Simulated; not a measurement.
# GePd at a changed volume: Electric field gradients

The cell is a structure deposited in the COD, relaxed with PBE at fixed cell and then changed (volume scaled by 0.94, ions relaxed).

Space group Pnma (No. 62); a = 5.6640, b = 3.4099, c = 6.1312 Å.

```
site  Wyckoff  site symmetry       x       y       z
  Ge       4c            .m.  0.8208  0.7500  0.5750
  Pd       4c            .m.  0.9911  0.7500  0.1864
```

One atom of each set is listed.

Level of theory: DFT, PBE, plane waves and PAW, scalar-relativistic, 420 eV cutoff, Γ-centred 8×13×8 k-points, Fermi–Dirac smearing 0.05 eV.

Conventions: |V_zz| ≥ |V_yy| ≥ |V_xx|, η = (V_xx − V_yy)/V_zz, C_Q = eQV_zz/h.

⁷³Ge: I = 9/2, Q = -196.0 mb; ¹⁰⁵Pd: I = 5/2, Q = 660.0 mb. Q values from Pyykkö, Mol. Phys. 116, 1328 (2018).

Question: Which values are expected at the nuclei?

Answer: 

| site | atoms | first shell | V_zz (10²¹ V/m²) | η | C_Q (MHz) |
| --- | --- | --- | --- | --- | --- |
| Ge | 4 | 6 Pd at 2.46–2.57 Å, 2 Ge at 2.81 Å | -5.87 | 0.17 | 27.8 |
| Pd | 4 | 6 Ge at 2.46–2.57 Å, 4 Pd at 2.85–2.94 Å | -2.22 | 0.74 | -35.5 |

With no gap above 0.1 eV, as in a metal, the gradients can converge slowly in k. Without spin–orbit coupling (the program notes it for Pd) the gradients can shift by some per cent, and by up to a factor of two, as the program warns. With these PAW files V_zz is typically within 2 to 3 % of all-electron values, but misses above 10 % occur on Pd. At this changed cell the PBE pressure is 19 GPa.

The relaxation (3 steps) took 3.3 min of wall time (3.2 min of CPU time) and 1.5 GiB at its peak, on 1 thread of Intel Xeon Platinum 8488C (Sapphire Rapids) (x86_64; 16 cores open to the job, memory cap 3.0 GiB, no GPU), a shared host with a load of 0.4 a core.
